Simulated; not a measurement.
**How much do the gradients of Al2Si2H4O9 depend on the method?**

Cell: a Materials Project structure (computed, not necessarily an observed phase).

```cif
data_Al2Si2H4O9
_symmetry_space_group_name_H-M 'Cm'
_symmetry_Int_Tables_number 8
_cell_length_a 5.2480
_cell_length_b 9.0192
_cell_length_c 7.1375
_cell_angle_alpha 90.000
_cell_angle_beta 91.839
_cell_angle_gamma 90.000
loop_
_atom_site_label
_atom_site_type_symbol
_atom_site_symmetry_multiplicity
_atom_site_Wyckoff_symbol
_atom_site_fract_x
_atom_site_fract_y
_atom_site_fract_z
Al Al 4 b 0.1766 0.1645 0.4822
Si Si 4 b 0.4927 0.8293 0.8709
H5 H 2 a 0.8833 0.0000 0.6457
H6 H 2 a 0.3962 0.0000 0.2397
H7 H 4 b 0.3358 0.3227 0.2214
O9 O 4 b 0.7521 0.7554 0.9661
O11 O 2 a 0.4941 0.0000 0.9485
O12 O 4 b 0.4862 0.1888 0.6450
O14 O 2 a 0.0677 0.0000 0.6354
O15 O 4 b 0.3615 0.3080 0.3562
O17 O 2 a 0.2823 0.0000 0.3446
```

One atom of each set is listed; the run and its k-mesh use a cell of 17 atoms with edges of 5.22, 5.22, 7.14 Å.

First run. All values are calculated (DFT, PBE, plane waves and PAW, scalar-relativistic, 420 eV cutoff, Γ-centred 5×5×3 k-points, Fermi–Dirac smearing 0.02 eV), not measured.

```tsv
site	V_zz (10²¹ V/m²)	η
Al	-1.11	0.82
Si	-1.49	0.52
H5	4.19	0.05
H6	4.10	0.08
H7	3.90	0.06
O9	8.22	0.55
O11	8.87	0.50
O12	5.74	0.99
O14	12.13	0.51
O15	11.97	0.70
O17	12.68	0.65
```

Second run. The same atoms and settings, except that the functional is r2SCAN and the cutoff is 500 eV.

(1) What does the second run give?

Answers

(1) 

| site | V_zz | η | change of V_zz |
| --- | --- | --- | --- |
| Al | -1.06 | 0.85 | +0.05 |
| Si | -1.54 | 0.49 | -0.05 |
| H5 | 4.11 | 0.05 | -0.08 |
| H6 | 4.02 | 0.08 | -0.08 |
| H7 | 3.82 | 0.06 | -0.08 |
| O9 | 8.10 | 0.54 | -0.12 |
| O11 | 8.76 | 0.51 | -0.11 |
| O12 | 5.64 | 0.99 | -0.10 |
| O14 | 12.62 | 0.48 | +0.49 |
| O15 | 12.28 | 0.67 | +0.31 |
| O17 | 12.98 | 0.62 | +0.30 |

The largest change of V_zz is on O14, from 12.13 to 12.62. In per cent, |V_zz| changes by -5 on Al, +3 on Si, -2 on H, -2 to +4 on O (all sites that start above 0.5).

For the first run: The largest force is 0.3 eV/Å, so the atoms aren't at the calculated equilibrium and relaxing them would move these values.
For the second run: At this cell the r2SCAN pressure is -5 GPa, so with r2SCAN the cell would shrink if it were relaxed. The entry's cell may itself be off. The largest force is 0.7 eV/Å, so the atoms aren't at the calculated equilibrium and relaxing them would move these values. With these PAW files V_zz is typically within 2 to 3 % of all-electron values, but misses above 10 % occur on Al.

Cost: of two timed runs behind this (inputs of 17 atoms), the shorter took 40 s of wall time and the longer 72 s, on one thread of Arm Neoverse V1. Launch command: `dft run input.yaml --threads 1 --pin off --max-ram 2560MiB --backend cpu --events-out ev --progress --plain --runs-dir out`. The hosts were shared, so the times are rough. The program was a development build.
